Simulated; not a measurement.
Wanted: the native input for a run.

```
Task                : band structure
Functional          : PBEsol
Potentials or basis : all-electron LAPW, relativistic spinors
Cutoff              : 174 eV (chosen from the basis error)
Basis error allowed : 0.002 eV/atom
k mesh              : 6 × 6 × 4
Occupations         : fermi-dirac, width 0.05 eV
Spin                : spin-orbit coupling, no magnetisation
```

Crystal: MgBr2.

```
CELL_PARAMETERS angstrom
3.81000 0.00000 0.00000
-1.90500 3.29956 0.00000
0.00000 0.00000 6.26000
ATOMIC_POSITIONS crystal
Br 0.66667 0.33333 0.75000
Br 0.33333 0.66667 0.25000
Mg 0.00000 0.00000 0.00000
```

The input as run:

input.yaml

```yaml
crystal:
  lattice:
    - [3.81, 0.0, 0.0]
    - [-1.905, 3.2995567884, 0.0]
    - [0.0, 0.0, 6.26]
  atoms:
    - { symbol: Br, position: [0.6666666667, 0.3333333333, 0.75] }
    - { symbol: Br, position: [0.3333333333, 0.6666666667, 0.25] }
    - { symbol: Mg, position: [0.0, 0.0, 0.0] }
kpoints:
  mp_grid: { grid: [6, 6, 4] }
  band_path:
    path:
      - [0.0, 0.0, 0.0]
      - [0.5, 0.0, 0.0]
      - [0.3333333333, 0.3333333333, 0.0]
      - [0.0, 0.0, 0.0]
      - [0.0, 0.0, 0.5]
      - [0.5, 0.0, 0.5]
      - [0.3333333333, 0.3333333333, 0.5]
      - [0.0, 0.0, 0.5]
    npoints: 10
scf:
  occupations: { method: fermi_dirac, width: 0.05 }
hamiltonian:
  xc: pbesol
  pseudopotentials: { kind: all_electron, lapw: { basis_error: 0.002 } }
magnetization:
  noncollinear: true
  spin_orbit: true
output:
  forces: true
  stress: true
  eigenvalues: true
```

Potentials or basis: all-electron LAPW, relativistic spinors.

Run with:

```console
$ dft run input.yaml --threads 2 --pin off --max-ram 8192MiB --backend cpu --events-out ev --progress --plain --runs-dir out
```

It gave:

| Property | Result |
| --- | --- |
| Pressure | -0.9 GPa |
| Largest force | 0.399 eV/Å |
| Band gap on the k mesh | 3.96 eV, direct |
| Band gap along the path | 3.96 eV, direct |

Caveat: the cell's inner coordinates are idealised or old, which leaves forces on the atoms; this functional lacks dispersion, which binds the layers, so the pressure and a relaxed spacing across them are unreliable.

Wall time 66 s on 2 threads of Arm Neoverse V2, on a shared host, peak memory 0.47 GiB.
